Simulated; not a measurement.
**Is this AlCr2B2 structure stable?**

It was relaxed at this level from a cell as deposited in COD.

Theory: DFT PBE, scalar-relativistic, plane waves, PAW. Plane waves to 420 eV, a 14×14×12 mesh through Γ for the 5-atom cell and 0.10 eV Gaussian smearing; no spin polarisation.

```cif
data_structure
_symmetry_space_group_name_H-M 'Cmmm'
_symmetry_Int_Tables_number 65
_cell_length_a 2.9223
_cell_length_b 11.0505
_cell_length_c 2.9324
_cell_angle_alpha 90.000
_cell_angle_beta 90.000
_cell_angle_gamma 90.000
_cell_volume 94.69
loop_
_atom_site_label
_atom_site_type_symbol
_atom_site_symmetry_multiplicity
_atom_site_Wyckoff_symbol
_atom_site_fract_x
_atom_site_fract_y
_atom_site_fract_z
_atom_site_occupancy
Al1 Al 2 d 0.00000 0.00000 0.50000 1
Cr1 Cr 4 i 0.00000 0.64812 0.00000 1
B1 B 4 j 0.00000 0.79424 0.50000 1
```

Formation energies are uncorrected and refer to the elements' standard structures at the same level.

Problem. These tests were run: energy against the elements; phonons at Γ. What do they show?

Solution.

| test | result |
| --- | --- |
| energy against the elements | −0.46 eV/atom |
| phonons at Γ | lowest optical mode 270 cm⁻¹ |

It fails none of these tests. Competing phases weren't compared here. Phonons away from Γ weren't computed.

Trial moments died out on the coarse mesh, so the last step has no spin; another magnetic start might hold. The run for the phonons used a 14×14×12 k mesh and Fermi–Dirac smearing of 0.15 eV.

Wall times, where recorded: PBE single point (5 atoms), 42 s; PBE cell relaxation (2 runs, 5 atoms), 1.8 to 3.6 min each; PBE phonon run, 12 min. They ran on one thread of Intel Xeon Platinum 8259CL (Skylake/Cascade Lake). Launch command: `dft run input.yaml --threads 1 --pin off --max-ram 2560MiB --backend cpu --events-out ev --progress --plain --runs-dir out`. This isn't a like-for-like benchmark. The hosts were shared, so the times are rough. The program was a development build.
